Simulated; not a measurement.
# ThSi2 (Imma): relaxation of the atoms with PBE

Aim: the relaxation of the atoms of ThSi2 with PBE.

All numbers are computed with an electronic-structure code; they aren't measurements. Logs are shortened: lines on timing, memory, paths and dates and some standing lists are left out, and cuts for length are marked.

**1. The cell of the first run**

It takes space group Imma (No. 74, orthorhombic). Conventional cell: a = 4.126 Å, b = 4.291 Å, c = 14.346 Å, α = 90.00°, β = 90.00°, γ = 90.00°. Th (site symmetry mm2) has 12 Si at 3.16 to 3.21 Å as nearest neighbours. Si (site symmetry mm2) has 3 Si at 2.38 to 2.40 Å as nearest neighbours. Si (site symmetry mm2) has 3 Si at 2.40 to 2.45 Å as nearest neighbours.

**2. Relaxation of the atoms, PBE (strained by +4 %)**

input.yaml reads:

```yaml
crystal:
  lattice:
    - [-2.14552, 2.063, 7.173]
    - [2.14552, -2.063, 7.173]
    - [2.14552, 2.063, -7.173]
  atoms:
    - { symbol: Th, position: [0.75, 0.25, 0.5] }
    - { symbol: Th, position: [0.0, 0.0, 0.0] }
    - { symbol: Si, position: [0.5835, 0.5835, 0.0] }
    - { symbol: Si, position: [0.3335, 0.8335, 0.5] }
    - { symbol: Si, position: [0.1665, 0.6665, 0.5] }
    - { symbol: Si, position: [0.4165, 0.4165, 0.0] }
hamiltonian:
  xc: pbe
  pseudopotentials: { kind: paw }
kpoints:
  mp_grid: { grid: [7, 7, 7] }
scf:
  occupations: { method: fermi_dirac, width: 0.05 }
output:
  forces: true
  stress: true
  eigenvalues: true
relax:
  f_tol: 0.01
  max_steps: 40
```

Potentials or basis: built-in PAW.

Launch:

```bash
dft run input.yaml --threads 2 --pin off --max-ram 5632MiB --backend cpu --events-out ev --progress --plain --runs-dir out
```

The log of the run:

```text
Warning: output.stress: scf.convergence.dr2_threshold = 1e-7 eV (the SCF's general default) is looser than the 6e-10 eV advised for a printed stress (1e-10 eV for each atom of the cell: 6). What an SCF threshold leaves in a stress goes as its square root, and in the free energy as the threshold itself, and one threshold admits the most on a small cell: of the crystals measured, under no hybrid functional and no lock of the moments, on runs that ended without the residual-converged pass, on stresses that held no estimate of that error, the worst erred by over 100 MPa in a component at 1e-7 eV an atom and by under 5 at 1e-10. Every solve of this run answers to scf.convergence.dr2_threshold, and the tensor of one is reported: a single SCF on the reported geometry and on this run's grids (its basis.xc_grid and basis.ecutrho_ratio typed), with scf.convergence.dr2_threshold at 6e-10 eV or tighter, prints it and tightens no other solve. Else set scf.convergence.dr2_threshold to 6e-10 eV or tighter. The threshold is an SCF's pass mark: one that does not reach it within its budget of iterations ends unconverged, or closes short of it on a stop that the run arms, and scf.convergence.dr2_threshold's page says what that costs each kind of run
Warning: RAYON_NUM_THREADS=2 ignored (pool sized by the plan → 2); use --threads N
basis.fft_grid_basis auto: the FFT boxes are laid along the combinations [[1, 0, 1], [0, 1, 1], [0, 0, 1]] of the cell's own vectors, 4.126, 4.291 and 7.766 Å long. The dense box has 30×30×54 points. Along the cell's own vectors, as sized, it would have 54×54×54, 3.24 times as many. Of the 8 symmetry operations that the crystal satisfies within crystal.symmetry.tolerance (time reversal apart; of a slab, those that keep its plane) the dense box along the cell's own vectors carries 8, and the one as laid loses 6 of those. basis.fft_grid_basis: typed keeps the cell's own vectors: state it where this run's energies or levels are differenced outside the engine with another run's, or held beside a run that keeps those vectors.
Engine: dft, aarch64-unknown-linux-gnu
Pseudopotentials: kind: paw
Pseudopotential: Th, paw, valence charge 12, recommended cutoff 420 eV (normal), Th.paw
Pseudopotential: Si, paw, valence charge 4, recommended cutoff 420 eV (normal), Si.paw
Functional definition: PBE
  parameter kappa = 0.804
  parameter beta = 0.06672455060314922
  exchange = pbe_x(kappa = kappa, mu = beta*pi^2/3)
  correlation = pbe_c(beta = beta)
Crystal: 6 atoms, lattice volume = 126.997 Å³
Basis set: ecut = 420 eV, 2451 PW (Γ), FFT grids on a1+a3, a2+a3, a3, exchange–correlation on 60×60×108 points (8 copies of the dense FFT grid, shifted against one another)
Bands: 26, of which v1, the nominal top of the filled ones, is band 20 counted from 1 (19 counted from 0)
Symmetry: 8 space group operations
Space group: Imma (ITA 74), of the structure as read, at distance tolerance 5.0e-5 Å
k-points: 64 of 343
Non-local potential: Th, projectors of the file, l = 0: 3, l = 1: 2, l = 2: 2, l = 3: 3
Non-local potential: Si, projectors of the file, l = 0: 2, l = 1: 2, l = 2: 2
PAW form: soft (Blöchl's): semilocal exchange-correlation on the pseudo side does not see the compensation charge
PAW one-centre angular grid: Th, 590 points (default); XC on 64 Gauss nodes
PAW one-centre angular grid: Si, 110 points (default); XC on 64 Gauss nodes
Initial density: superposition of atomic densities (neutral atoms: chi_scale 0, normalization atom), corrected by the library's trained network
Initial wavefunctions: pseudopotential atomic-orbital guess
Functional: x = pbe(κ = 0.804, μ = 0.2195149727645171), c = pbe(β = 0.06672455060314922)
SCF iter   1: F=—  HF=-29014.169731 eV  |F-HF|=—  |Δ(HF+E_count)|=         —  Δρ=2.21e-3  dr2=7.91e-3  ethr=1.77e-3  ⟨swp⟩=6.6  Hψ=8876  notcnv=0
preconditioner: auto → Kerker (q_TF=auto, 2.250 Å⁻¹)  [metal: Δε(μ)=0.019 eV  Ē_g=9.969 eV  σ=0.050 eV  W_gap=0.09  n_scr=24 (ndim 8)  ℏωp=19.8 eV  f_vac=0.000  D(μ)=4.95/eV (n_scr^D=38)]
SCF iter   2: F=—  HF=-29014.167886 eV  |F-HF|=—  |Δ(HF+E_count)|=   1.85e-3  Δρ=1.36e-3  dr2=3.26e-3  ethr=1.98e-5  ⟨swp⟩=2.4  Hψ=3308  notcnv=0
SCF iter   3: F=—  HF=-29014.167445 eV  |F-HF|=—  |Δ(HF+E_count)|=   4.41e-4  Δρ=2.49e-4  dr2=1.59e-4  ethr=8.16e-6  ⟨swp⟩=2.6  Hψ=2543  notcnv=0
SCF iter   4: F=—  HF=-29014.167428 eV  |F-HF|=—  |Δ(HF+E_count)|=   1.67e-5  Δρ=1.03e-4  dr2=1.63e-5  ethr=3.98e-7  ⟨swp⟩=2.6  Hψ=2819  notcnv=0
iter 5 did not close the SCF: its close was put off for the readings that it lacked (scf_convergence_deferred on its scf_iter line)
SCF iter   5: F=-29014.167429 eV  HF=-29014.167429 eV  |F-HF|=2.22e-8  |Δ(HF+E_count)|=   2.30e-7  Δρ=2.02e-5  dr2=5.95e-7  ethr=4.06e-8  ⟨swp⟩=2.5  Hψ=2809  notcnv=0
SCF iter   6: F=-29014.167429 eV  HF=-29014.167429 eV  |F-HF|=2.39e-8  |Δ(HF+E_count)|=   1.11e-7  Δρ=3.96e-6  dr2=4.02e-8  ethr=1.49e-9  ⟨swp⟩=4.5  Hψ=7243  notcnv=0
SCF 1 converged in 6 iterations: F = -29014.167429 eV  dr2 = 4.02e-8
relax step   1: F+E_penalty+E_count = -29014.16742866 eV  Δ(F+E_penalty+E_count) = +0.000e0 eV  max|allowed force component| = 2.107e-1 eV/Å  Δτ_max = 0.0000 Å  (6 SCF iters, dr2 threshold 2.50e-6 eV, accepted)
Initial density: handed on by an earlier stage of this run
Initial wavefunctions: those handed on with the density
iter 1 solved again at ethr=2.63e-5 eV; its pass at ethr=3.10e-3 eV (dr2=1.05e-2 eV) is discarded
SCF iter   1: F=—  HF=-29014.177314 eV  |F-HF|=—  |Δ(HF+E_count)|=         —  Δρ=1.29e-3  dr2=1.11e-2  ethr=2.63e-5  ⟨swp⟩=2.0  Hψ=5961  notcnv=0  defer=1
preconditioner: auto → Kerker (q_TF=auto, 2.250 Å⁻¹)  [metal: Δε(μ)=0.011 eV  Ē_g=9.962 eV  σ=0.050 eV  W_gap=0.06  n_scr=24 (ndim 8)  ℏωp=19.8 eV  f_vac=0.000  D(μ)=4.84/eV (n_scr^D=32)]
SCF iter   2: F=—  HF=-29014.176245 eV  |F-HF|=—  |Δ(HF+E_count)|=   1.07e-3  Δρ=7.65e-4  dr2=3.88e-3  ethr=2.63e-5  ⟨swp⟩=1.0  Hψ=1663  notcnv=0  defer=1
SCF iter   3: F=—  HF=-29014.175649 eV  |F-HF|=—  |Δ(HF+E_count)|=   5.96e-4  Δρ=1.27e-4  dr2=3.06e-5  ethr=9.70e-6  ⟨swp⟩=2.2  Hψ=2179  notcnv=0  defer=1
SCF iter   4: F=—  HF=-29014.175659 eV  |F-HF|=—  |Δ(HF+E_count)|=   9.88e-6  Δρ=2.51e-5  dr2=4.49e-6  ethr=6.94e-9  ⟨swp⟩=9.9  Hψ=9354  notcnv=0
SCF iter   5: F=-29014.175658 eV  HF=-29014.175658 eV  |F-HF|=3.04e-9  |Δ(HF+E_count)|=   7.22e-7  Δρ=6.55e-6  dr2=5.13e-8  ethr=6.94e-9  ⟨swp⟩=5.8  Hψ=6756  notcnv=0
SCF 2 converged in 5 iterations: F = -29014.175658 eV  dr2 = 5.13e-8
relax step   2: F+E_penalty+E_count = -29014.17565792 eV  Δ(F+E_penalty+E_count) = -8.229e-3 eV  max|allowed force component| = 1.208e-1 eV/Å  Δτ_max = 0.0170 Å  (5 SCF iters, dr2 threshold 2.77e-6 eV, accepted)
SCF iter   1: F=—  HF=-29014.181064 eV  |F-HF|=—  |Δ(HF+E_count)|=         —  Δρ=1.26e-3  dr2=1.23e-2  ethr=2.85e-4  ⟨swp⟩=4.0  Hψ=4433  notcnv=0  defer=1
preconditioner: auto → Kerker (q_TF=auto, 2.250 Å⁻¹)  [metal: Δε(μ)=0.007 eV  Ē_g=9.974 eV  σ=0.050 eV  W_gap=0.04  n_scr=24 (ndim 8)  ℏωp=19.8 eV  f_vac=0.000  D(μ)=4.56/eV (n_scr^D=32)]
SCF iter   2: F=—  HF=-29014.179888 eV  |F-HF|=—  |Δ(HF+E_count)|=   1.18e-3  Δρ=7.05e-4  dr2=3.68e-3  ethr=3.08e-5  ⟨swp⟩=1.0  Hψ=2176  notcnv=0  defer=1
SCF iter   3: F=—  HF=-29014.179405 eV  |F-HF|=—  |Δ(HF+E_count)|=   4.83e-4  Δρ=1.19e-4  dr2=1.78e-5  ethr=9.21e-6  ⟨swp⟩=2.2  Hψ=2170  notcnv=0  defer=1
SCF iter   4: F=—  HF=-29014.179410 eV  |F-HF|=—  |Δ(HF+E_count)|=   4.94e-6  Δρ=2.77e-5  dr2=3.87e-6  ethr=2.28e-9  ⟨swp⟩=9.8  Hψ=9214  notcnv=0
SCF iter   5: F=-29014.179409 eV  HF=-29014.179409 eV  |F-HF|=3.46e-8  |Δ(HF+E_count)|=   4.81e-7  Δρ=5.07e-6  dr2=6.61e-8  ethr=2.28e-9  ⟨swp⟩=6.6  Hψ=7117  notcnv=0
SCF 3 converged in 5 iterations: F = -29014.179409 eV  dr2 = 6.61e-8
relax step   3: F+E_penalty+E_count = -29014.17940922 eV  Δ(F+E_penalty+E_count) = -3.751e-3 eV  max|allowed force component| = 3.550e-2 eV/Å  Δτ_max = 0.0211 Å  (5 SCF iters, dr2 threshold 9.12e-7 eV, accepted)
SCF iter   1: F=—  HF=-29014.179615 eV  |F-HF|=—  |Δ(HF+E_count)|=         —  Δρ=2.25e-4  dr2=4.02e-4  ethr=6.52e-6  ⟨swp⟩=2.1  Hψ=3677  notcnv=0
preconditioner: auto → Kerker (q_TF=auto, 2.250 Å⁻¹)  [metal: Δε(μ)=0.006 eV  Ē_g=9.978 eV  σ=0.050 eV  W_gap=0.03  n_scr=24 (ndim 8)  ℏωp=19.8 eV  f_vac=0.000  D(μ)=4.65/eV (n_scr^D=32)]
SCF iter   2: F=—  HF=-29014.179568 eV  |F-HF|=—  |Δ(HF+E_count)|=   4.73e-5  Δρ=1.27e-4  dr2=1.26e-4  ethr=1.01e-6  ⟨swp⟩=1.0  Hψ=2176  notcnv=0
SCF iter   3: F=—  HF=-29014.179548 eV  |F-HF|=—  |Δ(HF+E_count)|=   2.04e-5  Δρ=2.10e-5  dr2=6.47e-7  ethr=3.15e-7  ⟨swp⟩=2.0  Hψ=2201  notcnv=0
SCF iter   4: F=—  HF=-29014.179550 eV  |F-HF|=—  |Δ(HF+E_count)|=   2.23e-6  Δρ=4.76e-6  dr2=9.81e-8  ethr=2.72e-10  ⟨swp⟩=7.6  Hψ=8647  notcnv=0
SCF iter   5: F=-29014.179550 eV  HF=-29014.179550 eV  |F-HF|=3.38e-10  |Δ(HF+E_count)|=   1.54e-8  Δρ=8.16e-7  dr2=1.18e-9  ethr=2.45e-10  ⟨swp⟩=2.6  Hψ=5909  notcnv=0
SCF 4 converged in 5 iterations: F = -29014.179550 eV  dr2 = 1.18e-9
relax step   4: F+E_penalty+E_count = -29014.17954985 eV  Δ(F+E_penalty+E_count) = -1.406e-4 eV  max|allowed force component| = 5.845e-3 eV/Å  Δτ_max = 0.0035 Å  (5 SCF iters, dr2 threshold 1.09e-7 eV, accepted)
iter 1 solved again at ethr=3.13e-12 eV; its pass at ethr=3.10e-3 eV (dr2=1.25e-9 eV) is discarded
SCF iter   1: F=—  HF=-29014.179547 eV  |F-HF|=—  |Δ(HF+E_count)|=         —  Δρ=1.12e-6  dr2=1.32e-9  ethr=3.13e-12  ⟨swp⟩=2.2  Hψ=5617  notcnv=0
preconditioner: auto → Kerker (q_TF=auto, 2.250 Å⁻¹)  [metal: Δε(μ)=0.007 eV  Ē_g=9.978 eV  σ=0.050 eV  W_gap=0.03  n_scr=24 (ndim 8)  ℏωp=19.8 eV  f_vac=0.000  D(μ)=4.64/eV (n_scr^D=32)]
SCF iter   2: F=-29014.179550 eV  HF=-29014.179550 eV  |F-HF|=2.44e-10  |Δ(HF+E_count)|=   2.70e-6  Δρ=5.92e-7  dr2=6.80e-10  ethr=3.13e-12  ⟨swp⟩=4.0  Hψ=4700  notcnv=0
SCF 5 converged in 2 iterations: F = -29014.179550 eV  dr2 = 6.80e-10
relax step   5: F+E_penalty+E_count = -29014.17954985 eV  Δ(F+E_penalty+E_count) = -1.055e-10 eV  max|allowed force component| = 5.841e-3 eV/Å  Δτ_max = 0.0000 Å  (2 SCF iters, accepted)
SCF converged after 2 iterations
Free energy (F): -29014.179550 eV
Harris-Foulkes:  -29014.179550 eV  (|F-HF|=2.44e-10)
Internal energy: -29014.141470 eV  (E = F + TS)
E sigma→0 (E₀):  -29014.160510 eV
Entropy (-TS):   -0.038080 eV (-6.347 meV/atom)
Fermi energy:    12.753635 eV
--- Per-component energies (eV) ---
  E_band       = 32.916438
  E_kinetic    = 614.541270
  E_local      = -748.981209  (includes V_loc(G=0)·N_el)
  E_nonlocal   = 421.103889
  E_hartree    = 197.295299
  E_xc         = -1000.125176
  E_vxc        = -544.575321  (∫ρ·V_xc dr)
  E_paw        = -26149.068938  (= ΣΔE_a)
  E_vpaw       = -103.762831  (= ΣTr[D̂ρ^β])
  E_aug_tail   = 0.000024  (compensation charges beyond the density's cutoff)
  E_ewald      = -2348.906628
  E_smearing   = -0.038080  (= −TS)
  E_closure    = 0.000000  (closes the sum)
  Σ components = -29014.179550   (vs F -29014.179550, Δ=0.00e0)
--- Forces (eV/Å), atoms counted from 1 ---
  atom   1  Th     0.00000000     0.00000000     0.00117022
  atom   2  Th    -0.00000000     0.00000000    -0.00117022
  atom   3  Si    -0.00000000     0.00000000     0.00584086
  atom   4  Si    -0.00000000     0.00000000     0.00494991
  atom   5  Si     0.00000000     0.00000000    -0.00584086
  atom   6  Si     0.00000000     0.00000000    -0.00494991
  max |Σ_I F_I| component: 8.67e-19 eV/Å
--- Stress (GPa, compression-positive) ---
       -4.758748       0.000000       0.000000
        0.000000      -2.565235      -0.000000
        0.000000      -0.000000      -1.231760
  P = ⅓ Tr σ = -2.8519 GPa (-28.519 kbar)
--- Band table (eV; the first three rows and the last of 64) ---
  k-point 0: bands = ["-26.8641", "-26.8399", "-5.3209", "-4.7835", "-4.7745", "-4.7120", "-4.6864", "-4.6454", "1.0997", "3.8786", "4.2456", "8.9609", "9.3174", "9.4662", "9.6574", "10.0746", "10.3706", "11.3454", "11.3592", "11.8889", "12.6260", "13.1850", "13.4063", "13.4372", "13.5110", "14.0076"]
  k-point 1: bands = ["-26.8587", "-26.8371", "-5.2555", "-4.8681", "-4.8545", "-4.8144", "-4.7867", "-4.6306", "1.5752", "3.8521", "4.5289", "7.9106", "8.2230", "9.1101", "9.6001", "10.4952", "11.1164", "11.5373", "11.6988", "11.7503", "12.2414", "12.8525", "13.1071", "13.7935", "13.9139", "14.1480"]
  k-point 2: bands = ["-26.8462", "-26.8315", "-5.1256", "-5.0430", "-5.0105", "-4.9652", "-4.9187", "-4.6529", "2.4525", "4.0073", "4.2058", "7.1335", "7.7703", "8.1734", "9.1447", "10.5013", "10.7331", "11.0774", "11.9077", "12.3711", "12.8447", "13.2943", "14.2835", "14.3155", "14.4471", "14.4948"]
  k-point 63: bands = ["-26.8524", "-26.8485", "-5.0671", "-4.9823", "-4.8883", "-4.7720", "-4.7522", "-4.6284", "2.1237", "2.2440", "6.3914", "6.8885", "8.3001", "9.2707", "9.7319", "10.2846", "10.3546", "11.0421", "11.8113", "12.1032", "13.1309", "13.4044", "13.8969", "14.1328", "14.2726", "14.3928"]
--- Relaxed structure (5 steps of the walk, 5 accepted, 0 SCFs on fresh bases) ---
  F+E_penalty+E_count = -29014.17954985 eV   max|allowed force component| = 5.841e-3 eV/Å
  atoms:
    - { symbol: Th, position: [0.7491686276392844, 0.24916862763928438, 0.49999999999999983] }
    - { symbol: Th, position: [0.0008313723607156117, 0.0008313723607156117, 3.1948924551615633e-34] }
    - { symbol: Si, position: [0.5814162254003111, 0.5814162254003111, -6.201278026993529e-35] }
    - { symbol: Si, position: [0.33591279418190284, 0.8359127941819029, 0.5] }
    - { symbol: Si, position: [0.168583774599689, 0.668583774599689, 0.5] }
    - { symbol: Si, position: [0.41408720581809727, 0.41408720581809727, -2.069835500686501e-34] }
```

It took 38 s on 2 threads of Arm Neoverse V1, shared host; peak memory 0.5 GiB.

What came out:

| Property | Result |
| --- | --- |
| Free energy | -29014.1795 eV |
| Energy gained by relaxing | 2.0 meV/atom |
| Ionic steps | 5 |
| Pressure after relaxing | -2.9 GPa |
| Largest force after relaxing | 0.006 eV/Å |
| Band gap on the k mesh | none (metal or under the smearing width) |

Forces on the atoms (eV/Å):
```
Th   0.000  0.000  0.001
Th   0.000  0.000 -0.001
Si   0.000  0.000  0.006
Si   0.000  0.000  0.005
Si   0.000  0.000 -0.006
Si   0.000  0.000 -0.005
```

Step by step:
```csv
step,energy change (eV),largest force (eV/Å)
1,0.0000,0.2107
2,-0.0082,0.1208
3,-0.0120,0.0355
4,-0.0121,0.0058
5,-0.0121,0.0058
```

Final structure:
```
Th Si
1.0
    -2.14552    2.06300    7.17300
     2.14552   -2.06300    7.17300
     2.14552    2.06300   -7.17300
Th Si
2 4
Direct
  0.74917 0.24917 0.50000
  0.00083 0.00083 0.00000
  0.58142 0.58142 0.00000
  0.33591 0.83591 0.50000
  0.16858 0.66858 0.50000
  0.41409 0.41409 0.00000
```

Caveat: spin-orbit coupling is left out, which moves the levels of the heavy elements; the thresholds are loose for stress.
